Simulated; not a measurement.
MnAu2 (I4/mmm); volume scaled by 1.1.

```xyz
3
Lattice="-1.7358 1.7358 4.4347 1.7358 -1.7358 4.4347 1.7358 1.7358 -4.4347" Properties=species:S:1:pos:R:3 pbc="T T T"
Mn    0.0000    0.0000    0.0000
Au    0.0000    0.0000    3.1043
Au    0.0000    0.0000    5.7651
```

The reference geometry is a structure as deposited in COD (the entry's cell lengths or inner coordinates differ somewhat from later room-temperature determinations); nothing is relaxed.

Settings: PBE, 14×14×14 k mesh, Fermi–Dirac smearing of 0.05 eV. LAPW is all-electron LAPW. Site moments are integrated in spheres about the atoms. Start moments (μB): Mn1 4.

Iteration by iteration:

```json
{"iteration": "1", "Harris–Foulkes energy less the last (meV)": "-2153.300", "density residual (eV)": "7.2e+00", "M (μB)": "3.5638", "∫|m| (μB)": "3.7170"}
{"iteration": "2", "Harris–Foulkes energy less the last (meV)": "-986.697", "density residual (eV)": "8.4e-01", "M (μB)": "3.9449", "∫|m| (μB)": "4.1076"}
{"iteration": "3", "Harris–Foulkes energy less the last (meV)": "-13.976", "density residual (eV)": "2.5e-01", "M (μB)": "4.0974", "∫|m| (μB)": "4.3193"}
{"iteration": "4", "Harris–Foulkes energy less the last (meV)": "-16.845", "density residual (eV)": "1.5e-01", "M (μB)": "4.1313", "∫|m| (μB)": "4.3816"}
{"iteration": "5", "Harris–Foulkes energy less the last (meV)": "-2.065", "density residual (eV)": "1.2e-02", "M (μB)": "4.1555", "∫|m| (μB)": "4.4158"}
{"iteration": "6", "Harris–Foulkes energy less the last (meV)": "-0.920", "density residual (eV)": "2.1e-02", "M (μB)": "4.1515", "∫|m| (μB)": "4.4121"}
{"iteration": "7", "Harris–Foulkes energy less the last (meV)": "0.117", "density residual (eV)": "1.0e-02", "M (μB)": "4.1550", "∫|m| (μB)": "4.4164"}
{"iteration": "8", "Harris–Foulkes energy less the last (meV)": "-0.482", "density residual (eV)": "4.2e-03", "M (μB)": "4.1573", "∫|m| (μB)": "4.4200"}
{"iteration": "9", "Harris–Foulkes energy less the last (meV)": "-0.091", "density residual (eV)": "5.1e-04", "M (μB)": "4.1601", "∫|m| (μB)": "4.4234"}
{"iteration": "10", "Harris–Foulkes energy less the last (meV)": "-0.007", "density residual (eV)": "6.4e-05", "M (μB)": "4.1606", "∫|m| (μB)": "4.4240"}
{"iteration": "11", "Harris–Foulkes energy less the last (meV)": "0.001", "density residual (eV)": "4.2e-06", "M (μB)": "4.1609", "∫|m| (μB)": "4.4239"}
{"iteration": "12", "Harris–Foulkes energy less the last (meV)": "0.000", "density residual (eV)": "1.2e-06", "M (μB)": "4.1608", "∫|m| (μB)": "4.4238"}
{"iteration": "13", "Harris–Foulkes energy less the last (meV)": "0.000", "density residual (eV)": "1.8e-07", "M (μB)": "4.1608", "∫|m| (μB)": "4.4238"}
{"iteration": "14", "Harris–Foulkes energy less the last (meV)": "0.000", "density residual (eV)": "1.6e-08", "M (μB)": "4.1608", "∫|m| (μB)": "4.4238"}
```

Site moments (μB): Mn1 4.03, Au2 0.05, Au3 0.05. Cell moment 4.16 μB.

The runs typed with the search for lower states off end where their start leads. Spin–orbit coupling is left out although heavy atoms are present. These are results for the start and cell typed. The real compound can order otherwise, in a larger cell, or not at all, since semilocal functionals at zero temperature often overstate magnetism.

Timing: the run behind this (3 atoms in its input) needed 2.4 min of wall time on 2 threads of Intel Xeon Platinum 8559C (Emerald Rapids), with a peak memory of 2.8 GiB. The command was `dft run input.yaml --threads 2 --pin off --max-ram 6144MiB --backend cpu --events-out ev --progress --plain --runs-dir out`. The host was shared, and the program was a development build.
